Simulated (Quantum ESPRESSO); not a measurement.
# LaBi (Fm-3m) in Quantum ESPRESSO: notebook

One crystal, LaBi, is run at these levels: PBE; tasks: single point, equation of state.

Everything below comes from runs of Quantum ESPRESSO 7.5. Logs are shortened: lines on timing, memory, paths and dates and some standing lists are left out, and cuts for length are marked.

**Measured values to compare with.**

“Tuning the electronic and the crystalline structure of LaBi by pressure”, 2016, arxiv:1607.03560 reports, for a powder of LaBi: bulk modulus 52 ± 1 GPa.

How close the calculation comes is told below.

### Step 1. The structure

It takes space group Fm-3m (No. 225, cubic). The conventional cell has a = 6.565 Å, b = 6.565 Å, c = 6.565 Å, α = 90.00°, β = 90.00°, γ = 90.00°. Bi (site symmetry m-3m) has 6 La at 3.28 Å as nearest neighbours. Around La (site symmetry m-3m) lie 6 Bi at 3.28 Å.

### Step 2. Single point, PBE, 33.25 Å³/atom

Contents of pw.in:

```
&CONTROL
  calculation = 'scf'
  prefix = 'pwscf'
  outdir = './tmp'
  pseudo_dir = './pseudo'
  tprnfor = .true.
  tstress = .true.
  disk_io = 'nowf'
/
&SYSTEM
  ibrav = 0
  nat = 2
  ntyp = 2
  ecutwfc = 110
  nbnd = 25
  occupations = 'smearing'
  smearing = 'fd'
  degauss = 0.00367493
/
&ELECTRONS
  conv_thr = 4d-10
  electron_maxstep = 120
  mixing_beta = 0.5
/
ATOMIC_SPECIES
Bi   208.9804 Bi.upf
La   138.9055 La.upf
CELL_PARAMETERS angstrom
   0.0000000000    3.2154914019    3.2154914019
   3.2154914019    0.0000000000    3.2154914019
   3.2154914019    3.2154914019    0.0000000000
ATOMIC_POSITIONS crystal
Bi     0.5000000000    0.5000000000    0.5000000000
La     0.0000000000    0.0000000000    0.0000000000
K_POINTS automatic
7 7 7 0 0 0
```

Potentials or basis: PseudoDojo 0.4 SR PBE stringent.

Launch:

```bash
OMP_NUM_THREADS=1 pw.x -in pw.in > pw.out
```

pw.out:

```text
This program is part of the open-source Quantum ESPRESSO suite
     for quantum simulation of materials; please cite
         "P. Giannozzi et al., J. Phys.:Condens. Matter 21 395502 (2009);
         "P. Giannozzi et al., J. Phys.:Condens. Matter 29 465901 (2017);
         "P. Giannozzi et al., J. Chem. Phys. 152 154105 (2020);
     in publications or presentations arising from this work. More details at

     Message from routine setup:
     using ibrav=0 with symmetry is DISCOURAGED, use correct ibrav instead

     G-vector sticks info
     --------------------
     sticks:   dense  smooth     PW     G-vecs:    dense   smooth      PW
     Sum        2233    2233    637                70049    70049   10417

     Using Slab Decomposition

     bravais-lattice index     =            0
     lattice parameter (alat)  =       8.5933  a.u.
     unit-cell volume          =     448.7130 (a.u.)^3
     number of atoms/cell      =            2
     number of atomic types    =            2
     number of electrons       =        34.00
     number of Kohn-Sham states=           25
     kinetic-energy cutoff     =     110.0000  Ry
     charge density cutoff     =     440.0000  Ry
     scf convergence threshold =      4.0E-10
     mixing beta               =       0.5000
     number of iterations used =            8  plain     mixing
     Exchange-correlation= PBE
                           (   1   4   3   4   0   0   0)

     celldm(1)=   8.593325  celldm(2)=   0.000000  celldm(3)=   0.000000
     celldm(4)=   0.000000  celldm(5)=   0.000000  celldm(6)=   0.000000

     crystal axes: (cart. coord. in units of alat)
               a(1) = (   0.000000   0.707107   0.707107 )
               a(2) = (   0.707107   0.000000   0.707107 )
               a(3) = (   0.707107   0.707107   0.000000 )

     reciprocal axes: (cart. coord. in units 2 pi/alat)
               b(1) = ( -0.707107  0.707107  0.707107 )
               b(2) = (  0.707107 -0.707107  0.707107 )
               b(3) = (  0.707107  0.707107 -0.707107 )

     PseudoPot. # 1 for Bi read from file:
     Bi.upf
     Pseudo is Norm-conserving + core correction, Zval = 23.0
     Generated using ONCVPSP code by D. R. Hamann
     Using radial grid of 1484 points,  7 beta functions with:
                l(1) =   0
                l(2) =   0
                l(3) =   1
                l(4) =   1
                l(5) =   2
                l(6) =   2
                l(7) =   3

     PseudoPot. # 2 for La read from file:
     La.upf
     Pseudo is Norm-conserving + core correction, Zval = 11.0
     Generated using ONCVPSP code by D. R. Hamann
     Using radial grid of 1812 points,  8 beta functions with:
                l(1) =   0
                l(2) =   0
                l(3) =   1
                l(4) =   1
                l(5) =   2
                l(6) =   2
                l(7) =   3
                l(8) =   3

     atomic species   valence    mass     pseudopotential
     Bi               23.00   208.98040     Bi( 1.00)
     La               11.00   138.90550     La( 1.00)

     48 Sym. Ops., with inversion, found

   Cartesian axes

     site n.     atom                  positions (alat units)
         1        Bi     tau(   1) = (   0.7071068   0.7071068   0.7071068  )
         2        La     tau(   2) = (   0.0000000   0.0000000   0.0000000  )

     number of k points=    20  Fermi-Dirac smearing, width (Ry)=  0.0037
                       cart. coord. in units 2pi/alat
        k(    1) = (   0.0000000   0.0000000   0.0000000), wk =   0.0058309
        k(    2) = (   0.1010153   0.1010153  -0.1010153), wk =   0.0466472
        k(    3) = (   0.2020305   0.2020305  -0.2020305), wk =   0.0466472
        k(    4) = (   0.3030458   0.3030458  -0.3030458), wk =   0.0466472
        k(    5) = (   0.2020305  -0.0000000   0.0000000), wk =   0.0349854
        k(    6) = (   0.3030458   0.1010153  -0.1010153), wk =   0.1399417
        k(    7) = (   0.4040610   0.2020305  -0.2020305), wk =   0.1399417
        k(    8) = (  -0.2020305  -0.4040610   0.4040610), wk =   0.1399417
        k(    9) = (  -0.1010153  -0.3030458   0.3030458), wk =   0.1399417
        k(   10) = (  -0.0000000  -0.2020305   0.2020305), wk =   0.0699708
        k(   11) = (   0.4040610  -0.0000000   0.0000000), wk =   0.0349854
        k(   12) = (   0.5050763   0.1010153  -0.1010153), wk =   0.1399417
        k(   13) = (  -0.1010153  -0.5050763   0.5050763), wk =   0.1399417
        k(   14) = (   0.0000000  -0.4040610   0.4040610), wk =   0.0699708
        k(   15) = (   0.6060915  -0.0000000   0.0000000), wk =   0.0349854
        k(   16) = (  -0.0000000  -0.6060915   0.6060915), wk =   0.0699708
        k(   17) = (   0.4040610   0.2020305   0.0000000), wk =   0.1399417
        k(   18) = (  -0.2020305  -0.4040610   0.6060915), wk =   0.2798834
        k(   19) = (  -0.1010153  -0.5050763   0.7071068), wk =   0.1399417
        k(   20) = (   0.0000000  -0.4040610   0.6060915), wk =   0.1399417

     Dense  grid:    70049 G-vectors     FFT dimensions: (  60,  60,  60)

     Initial potential from superposition of free atoms

     starting charge      33.9903, renormalised to      34.0000
     Starting wfcs are   23 randomized atomic wfcs +    2 random wfcs

     Self-consistent Calculation

     iteration #  1     ecut=   110.00 Ry     beta= 0.50
     Davidson diagonalization with overlap
     ethr =  1.00E-02,  avg # of iterations = 12.2

     Threshold (ethr) on eigenvalues was too large:
     Diagonalizing with lowered threshold

     Davidson diagonalization with overlap
     c_bands:  2 eigenvalues not converged
     c_bands:  1 eigenvalues not converged
     c_bands:  4 eigenvalues not converged
     c_bands:  1 eigenvalues not converged
     c_bands:  4 eigenvalues not converged
     ethr =  4.70E-05,  avg # of iterations = 15.3

     total energy              =    -534.89930717 Ry
     estimated scf accuracy    <       0.01565499 Ry

     iteration #  2     ecut=   110.00 Ry     beta= 0.50
     Davidson diagonalization with overlap
     ethr =  4.60E-05,  avg # of iterations =  1.9

     total energy              =    -534.89999906 Ry
     estimated scf accuracy    <       0.00285910 Ry

     iteration #  3     ecut=   110.00 Ry     beta= 0.50
[... 32 lines left out ...]
     estimated scf accuracy    <       0.00000002 Ry

     iteration #  8     ecut=   110.00 Ry     beta= 0.50
     Davidson diagonalization with overlap
     ethr =  5.37E-11,  avg # of iterations =  3.1

     End of self-consistent calculation

          k = 0.0000 0.0000 0.0000 (  8801 PWs)   bands (ev):

  -140.1280 -78.2091 -78.2091 -78.2091 -20.3457  -9.5676  -9.5676  -9.5065
    -9.5065  -9.5065  -4.0024  -4.0024  -4.0024   1.5518  12.4827  12.4827
    12.4828  13.4250  13.4250  13.4250  14.0887  14.3146  14.3146  15.3404
    15.4909

          k = 0.1010 0.1010-0.1010 (  8744 PWs)   bands (ev):

  -140.1280 -78.2091 -78.2091 -78.2091 -20.3413  -9.5722  -9.5722  -9.5065
    -9.5051  -9.5051  -4.0963  -3.9926  -3.9926   1.7742  11.3265  11.8312
    11.8312  13.4606  13.6493  13.6493  14.2886  14.3952  14.3952  14.5340
    14.6028

          k = 0.2020 0.2020-0.2020 (  8756 PWs)   bands (ev):

  -140.1280 -78.2091 -78.2091 -78.2091 -20.3314  -9.5830  -9.5830  -9.5066
    -9.5016  -9.5016  -4.2906  -3.9706  -3.9706   2.2920   9.8004  10.9733
    10.9733  13.5985  14.0403  14.0403  14.4331  14.4331  14.4486  14.5386
    14.8230

          k = 0.3030 0.3030-0.3030 (  8736 PWs)   bands (ev):

  -140.1280 -78.2091 -78.2091 -78.2091 -20.3235  -9.5918  -9.5918  -9.5067
    -9.4985  -9.4985  -4.4327  -3.9528  -3.9528   2.7433   8.8530  10.4882
    10.4882  13.9250  14.2348  14.2348  14.4496  14.4496  14.4986  14.5433
    15.2592

          k = 0.2020-0.0000 0.0000 (  8749 PWs)   bands (ev):

  -140.1280 -78.2091 -78.2091 -78.2091 -20.3400  -9.5779  -9.5663  -9.5075
    -9.5041  -9.5041  -4.0636  -4.0219  -4.0219   1.8152  10.8211  12.0889
    12.0889  12.9308  13.9546  13.9546  14.2994  14.3008  14.3859  14.5786
    14.5786

          k = 0.3030 0.1010-0.1010 (  8759 PWs)   bands (ev):

  -140.1280 -78.2091 -78.2091 -78.2091 -20.3324  -9.5839  -9.5704  -9.5076
    -9.5015  -9.5008  -4.2117  -4.0250  -3.9979   2.1468   9.9575  11.2772
    11.5365  13.0551  14.1127  14.1756  14.3582  14.4101  14.4245  14.5685
    14.6807

          k = 0.4041 0.2020-0.2020 (  8731 PWs)   bands (ev):

  -140.1280 -78.2091 -78.2091 -78.2091 -20.3241  -9.5859  -9.5815  -9.5063
    -9.4995  -9.4975  -4.3646  -3.9996  -3.9931   2.5314   9.2864  10.6019
    10.8745  13.5229  14.2126  14.2638  14.4104  14.4239  14.4856  14.5420
    14.8912

          k =-0.2020-0.4041 0.4041 (  8747 PWs)   bands (ev):

  -140.1280 -78.2091 -78.2091 -78.2091 -20.3214  -9.5908  -9.5825  -9.5052
    -9.4988  -9.4973  -4.4085  -4.0191  -3.9647   2.6835   9.0187  10.5361
    10.5486  13.9629  14.1809  14.2221  14.4158  14.4418  14.4980  14.5269
    15.2432

          k =-0.1010-0.3030 0.3030 (  8734 PWs)   bands (ev):

  -140.1280 -78.2091 -78.2091 -78.2091 -20.3264  -9.5914  -9.5761  -9.5054
    -9.5001  -9.5000  -4.3224  -4.0499  -3.9466   2.4693   9.3984  10.6314
    10.9515  13.8047  14.0099  14.2487  14.3806  14.4524  14.4733  14.5245
    14.8742

          k =-0.0000-0.2020 0.2020 (  8769 PWs)   bands (ev):

  -140.1280 -78.2091 -78.2091 -78.2091 -20.3352  -9.5832  -9.5714  -9.5064
    -9.5035  -9.5025  -4.1791  -4.0435  -3.9591   2.0613  10.3308  11.1348
    11.5546  13.6613  13.6925  14.1154  14.3305  14.3977  14.4435  14.5374
    14.6349

          k = 0.4041-0.0000 0.0000 (  8740 PWs)   bands (ev):

  -140.1280 -78.2091 -78.2091 -78.2091 -20.3286  -9.5779  -9.5635  -9.5098
    -9.4979  -9.4979  -4.1839  -4.0686  -4.0686   2.1203   9.8585  11.8710
    11.8710  12.2684  14.2905  14.2905  14.2912  14.3466  14.4431  14.7318
    14.7318

          k = 0.5051 0.1010-0.1010 (  8729 PWs)   bands (ev):

  -140.1280 -78.2091 -78.2091 -78.2091 -20.3229  -9.5691  -9.5678  -9.5093
    -9.4958  -9.4948  -4.2717  -4.0844  -4.0690   2.2190   9.9421  11.1125
    11.5319  12.7035  14.2850  14.2982  14.3622  14.3695  14.4794  14.6238
    14.8280

          k =-0.1010-0.5051 0.5051 (  8737 PWs)   bands (ev):

  -140.1280 -78.2091 -78.2091 -78.2091 -20.3196  -9.5795  -9.5645  -9.5059
    -9.4973  -9.4944  -4.3055  -4.1416  -4.0260   2.3943   9.8245  10.6289
    10.9836  13.4042  14.2301  14.2390  14.3725  14.4055  14.4932  14.5421
    14.9344

          k = 0.0000-0.4041 0.4041 (  8740 PWs)   bands (ev):

  -140.1280 -78.2091 -78.2091 -78.2091 -20.3212  -9.5898  -9.5679  -9.5016
    -9.5015  -9.4969  -4.2996  -4.1564  -3.9714   2.5193   9.4090  10.6389
    10.7569  14.0712  14.1064  14.1220  14.3460  14.4372  14.4888  14.5136
    15.1962

          k = 0.6061-0.0000 0.0000 (  8764 PWs)   bands (ev):

  -140.1280 -78.2091 -78.2091 -78.2091 -20.3207  -9.5612  -9.5538  -9.5115
    -9.4922  -9.4922  -4.2717  -4.1089  -4.1089   2.0321  10.4211  11.8829
    11.9452  11.9452  14.2893  14.3221  14.3648  14.3648  14.4882  14.9042
    14.9042

          k =-0.0000-0.6061 0.6061 (  8756 PWs)   bands (ev):

  -140.1280 -78.2091 -78.2091 -78.2091 -20.3193  -9.5665  -9.5516  -9.5101
    -9.4929  -9.4920  -4.2668  -4.1558  -4.0899   2.1067  10.6139  10.9831
    11.6179  12.5954  14.2740  14.3018  14.3678  14.3813  14.4929  14.6539
    14.8902

          k = 0.4041 0.2020 0.0000 (  8732 PWs)   bands (ev):

  -140.1280 -78.2091 -78.2091 -78.2091 -20.3259  -9.5845  -9.5694  -9.5071
    -9.4990  -9.4979  -4.2662  -4.0948  -3.9895   2.3331   9.6418  10.9435
    11.1599  13.3006  14.2262  14.2655  14.3258  14.4215  14.4676  14.5522
    14.8228

          k =-0.2020-0.4041 0.6061 (  8740 PWs)   bands (ev):

  -140.1280 -78.2091 -78.2091 -78.2091 -20.3207  -9.5852  -9.5684  -9.5045
    -9.4998  -9.4951  -4.3257  -4.1071  -4.0079   2.4773   9.5393  10.6446
    10.8209  13.7243  14.1273  14.2740  14.3614  14.4329  14.4912  14.5201
    15.0727

          k =-0.1010-0.5051 0.7071 (  8731 PWs)   bands (ev):

  -140.1280 -78.2091 -78.2091 -78.2091 -20.3197  -9.5733  -9.5556  -9.5083
    -9.4961  -9.4922  -4.2630  -4.1387  -4.0909   2.2210  10.3002  10.9789
    11.0436  13.1449  14.2189  14.3200  14.3483  14.3992  14.4906  14.5764
    15.0185

          k = 0.0000-0.4041 0.6061 (  8733 PWs)   bands (ev):

  -140.1280 -78.2091 -78.2091 -78.2091 -20.3187  -9.5809  -9.5553  -9.5041
    -9.5001  -9.4922  -4.2244  -4.2084  -4.0693   2.3395  10.1103  10.6696
    10.8628  13.6777  14.0487  14.3139  14.3470  14.4200  14.4929  14.5185
    15.1283

     the Fermi energy is    12.1417 ev

!    total energy              =    -534.90028705 Ry
     estimated scf accuracy    <          1.3E-10 Ry
     smearing contrib. (-TS)   =      -0.00022285 Ry
     internal energy E=F+TS    =    -534.90006420 Ry

     The total energy is F=E-TS. E is the sum of the following terms:
     one-electron contribution =    -312.59241800 Ry
     hartree contribution      =     156.71748929 Ry
     xc contribution           =     -88.42821224 Ry
     ewald contribution        =    -290.59692325 Ry

     convergence has been achieved in   8 iterations

     Forces acting on atoms (cartesian axes, Ry/au):

     atom    1 type  1   force =    -0.00000000    0.00000000   -0.00000000
     atom    2 type  2   force =    -0.00000000    0.00000000    0.00000000

     Total force =     0.000000     Total SCF correction =     0.000000

     Computing stress (Cartesian axis) and pressure

          total   stress  (Ry/bohr**3)                   (kbar)     P=       62.18
   0.00042269  -0.00000000  -0.00000000           62.18       -0.00       -0.00
  -0.00000000   0.00042269  -0.00000000           -0.00       62.18       -0.00
  -0.00000000  -0.00000000   0.00042269           -0.00       -0.00       62.18

=------------------------------------------------------------------------------=
   JOB DONE.
=------------------------------------------------------------------------------=
```

Wall time 63 s (1 thread of Arm Neoverse V2, shared host); peak memory 0.21 GiB.

What came out:

```
Free energy            : -7277.6892 eV
Pressure               : 6.2 GPa
Band gap on the k mesh : none (metal or under the smearing width)
```

Caveat: spin-orbit coupling is left out, which moves the levels of the heavy elements.

(Part 1 of 2 ends here.)
